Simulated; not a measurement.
## CaSi2 (R-3m): electronic heat capacity and spin susceptibility from the density of states

Method: DFT PBE, scalar-relativistic, plane waves, PAW.

Cutoff 420 eV; k points 12×12×12 on the computed 3-atom cell (Γ-centred); Gaussian smearing, width 0.10 eV; no spin polarisation.

Relaxed cell: R-3m, a = 3.845 Å, b = 3.845 Å, c = 15.840 Å, α = 90.00°, β = 90.00°, γ = 120.00°, 3 atoms in the primitive cell. Whether it is the stable form of this composition wasn't checked.

The density of states at the Fermi level is 0.658 states/eV in the cell of 3 atoms (1 formula unit; both spins, tetrahedra on a 18×18×18 mesh).

Q: What Sommerfeld coefficient and Pauli susceptibility does this give?

A: Per formula unit N(E_F) = 0.658 states/eV. γ = (π²/3) k_B² N(E_F) N_A = 2.357 mJ/(mol K²) per state/eV, so γ = 1.6 mJ/(mol K²), a mole of formula units. χ_P = μ_B² N(E_F) N_A = 3.23×10⁻⁵ emu/mol per state/eV gives 2.1×10⁻⁵ emu/mol. This is the bare band result: a measured γ of the same phase is as a rule larger by a factor 1 + λ from phonons and spin fluctuations, the spin part of χ is larger by the Stoner factor, and a measured χ also holds orbital and core terms. N(E_F) at one energy is sensitive to the mesh where the density of states has sharp peaks.

Time and hardware: a run of the PBE single point behind this (3 atoms in its input) took 66 s of wall time on one thread of Arm Neoverse V1, with a peak memory of 0.59 GiB. Command: `dft run input.yaml --threads 1 --pin off --max-ram 2560MiB --backend cpu --events-out ev --progress --plain --runs-dir out`. The host was shared with other jobs. The program was a development build.
